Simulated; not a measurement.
Guessed and relaxed cells of MnGa4

A trial structure of MnGa4 was built thus: random cell by space group and Wyckoff sites (P6/mmm, No. 191). The dimensions are guesses.

start.xyz

```xyz
5
Lattice="4.0414 0.0000 0.0000 -2.0207 3.4999 0.0000 0.0000 0.0000 6.1521" Properties=species:S:1:pos:R:3 pbc="T T T"
Mn    0.0000    0.0000    0.0000
Ga    0.0000    0.0000    3.0761
Ga    2.0207    0.0000    3.0761
Ga   -1.0103    1.7500    3.0761
Ga    1.0103    1.7500    3.0761
```

Level of theory: DFT PBE, scalar-relativistic, plane waves, PAW. Cutoff 420 eV, Gaussian smearing, Γ-centred meshes. Cell and atoms relax first on a coarse mesh and then on a finer one. In between, the cell is made exact in the group found at 0.06 Å. In metals the finer mesh still leaves noise of several meV/atom or more. The steps can't lower the symmetry of their start. Collinear spin, starting moments Mn 4.0 μB.

end.xyz

```xyz
5
Lattice="5.5229 0.0000 0.0000 -2.7614 4.7830 0.0000 0.0000 0.0000 4.9103" Properties=species:S:1:pos:R:3 pbc="T T T"
Mn    0.0000    0.0000    0.0000
Ga    0.0000    0.0000    2.4551
Ga    2.7614    0.0000    2.4551
Ga   -1.3807    2.3915    2.4551
Ga    1.3807    2.3915    2.4551
```

The symmetry stays P6/mmm (No. 191). The volume per atom grows by 49.1 %, from 17.4 to 25.9 Å³. The shortest distance goes from 2.02 Å (Ga–Ga) to 2.46 Å (Mn–Ga). The ratio c/a of the conventional cell changes by a factor of 0.58. The energy falls by about 3.7 eV/atom (the start's value is from the coarse mesh).

```json
{"Volume per atom": "25.94 Å³", "Density": "4.27 g/cm³", "Formation energy": "+0.57 eV/atom", "Gap on the 12×12×8 mesh of the 5-atom cell": "0 eV (a metal)", "Net moment per atom": "0.84 μB", "Moment by site": "Mn 3.9 μB"}
```

Formation energies are uncorrected and refer to the elements' standard structures at the same level. The separate elements lie lower, so it is unstable against them.

The last run used collinear spin and Gaussian smearing of 0.10 eV. The magnetic state reached may not be the lowest. A structure relaxed within its symmetry needn't be a true minimum. In all, the 3 runs took 2.5 min on 1 thread of AMD EPYC 9R45 96-Core Processor (Zen 5), on a shared host. Another cell of MnGa4 relaxed alike, in Im-3m (a Materials Project cell), lies 0.74 eV/atom lower, so this cell isn't the stable form at this level. Site moments count only spheres around the atoms; the net moment includes the space between them.
